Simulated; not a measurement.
**How much do the gradients of HgTe with Se replacing Te depend on the method?**

Cell: a supercell of HgTe (space group P3_121) built from a computed structure from the Materials Project (it need not be an observed phase), with the ions relaxed around the defect (PBE).

Space group C2 (No. 5); a = 16.1269, b = 9.3109, c = 10.4232 Å.

```
site  Wyckoff  site symmetry       x       y       z
 Hg1       2a              2  0.0000  0.1606  0.0000
 Hg2       4c              1  0.7505  0.4093  0.9981
 Hg4       2a              2  0.0000  0.6561  0.0000
 Hg5       4c              1  0.8312  0.1719  0.6641
 Hg6       4c              1  0.5789  0.4220  0.6655
 Hg7       4c              1  0.0755  0.4158  0.6609
 Hg8       4c              1  0.8297  0.6709  0.6678
  Se       2b              2  0.0000  0.2509  0.5000
Te14       4c              1  0.7492  0.4911  0.5008
Te16       2b              2  0.0000  0.7408  0.5000
Te17       4c              1  0.8711  0.1320  0.1692
Te18       4c              1  0.6199  0.3790  0.1636
Te19       4c              1  0.1189  0.3805  0.1683
Te20       4c              1  0.8722  0.6233  0.1710
```

One atom of each set is listed; the run and its k-mesh use a cell of 24 atoms with edges of 9.31, 9.31, 10.42 Å.

First run. Level of theory: DFT, PBE, plane waves and PAW, scalar-relativistic, 420 eV cutoff, Γ-centred 3×3×2 k-points, Fermi–Dirac smearing 0.01 eV.

| site | V_zz (10²¹ V/m²) | η |
| --- | --- | --- |
| Hg1 | -39.9 | 0.10 |
| Hg2 | -40.1 | 0.12 |
| Hg4 | -39.3 | 0.07 |
| Hg5 | -42.2 | 0.14 |
| Hg6 | -41.1 | 0.12 |
| Hg7 | -40.5 | 0.11 |
| Hg8 | -39.5 | 0.09 |
| Se | -26.4 | 0.57 |
| Te14 | -38.0 | 0.57 |
| Te16 | -36.6 | 0.54 |
| Te17 | -36.2 | 0.59 |
| Te18 | -37.8 | 0.57 |
| Te19 | -37.1 | 0.55 |
| Te20 | -38.5 | 0.62 |

Second run. The same atoms and settings, except that the functional is r2SCAN and the cutoff is 500 eV.

Task: What does the second run give?

Result: 

| site | V_zz | η | change of V_zz |
| --- | --- | --- | --- |
| Hg1 | -46.3 | 0.09 | -6.38 |
| Hg2 | -46.4 | 0.10 | -6.37 |
| Hg4 | -45.6 | 0.06 | -6.34 |
| Hg5 | -48.8 | 0.12 | -6.62 |
| Hg6 | -47.6 | 0.10 | -6.44 |
| Hg7 | -46.8 | 0.10 | -6.26 |
| Hg8 | -45.9 | 0.08 | -6.35 |
| Se | -27.3 | 0.56 | -0.88 |
| Te14 | -39.2 | 0.56 | -1.18 |
| Te16 | -37.8 | 0.53 | -1.16 |
| Te17 | -37.3 | 0.58 | -1.04 |
| Te18 | -38.9 | 0.56 | -1.07 |
| Te19 | -38.2 | 0.55 | -1.14 |
| Te20 | -39.6 | 0.61 | -1.08 |

The largest change of V_zz is on Hg5, from -42.2 to -48.8. In per cent, |V_zz| changes by +15 to +16 on Hg, +3 on Se, +3 on Te (all sites that start above 0.5).

The defect repeats with the cell of 24 atoms, so it feels its images: sites between two images don't show the values beside a lone defect, and zeros or small values of η there can come from the images' arrangement. Hg and Te carry a gradient in the pure host already, so the values there aren't the defect's effect alone. The relaxation keeps the site symmetry 2 of the start, so the impurity can move only along its axis; a start off the site could end lower. Spin–orbit coupling is left out, which by the program's warning shifts gradients at and beside heavy atoms such as Hg by some per cent, and by up to a factor of two.

Of two timed runs behind this (inputs of 24 atoms), the shorter took 72 s of wall time and the longer 1.7 min, on 4 threads of Intel Xeon 6975P-C (Granite Rapids). Launch command: `dft run input.yaml --threads 4 --pin off --max-ram 8192MiB --backend cpu --events-out ev --progress --plain --runs-dir out`. The machines were shared, and the program was a development build.
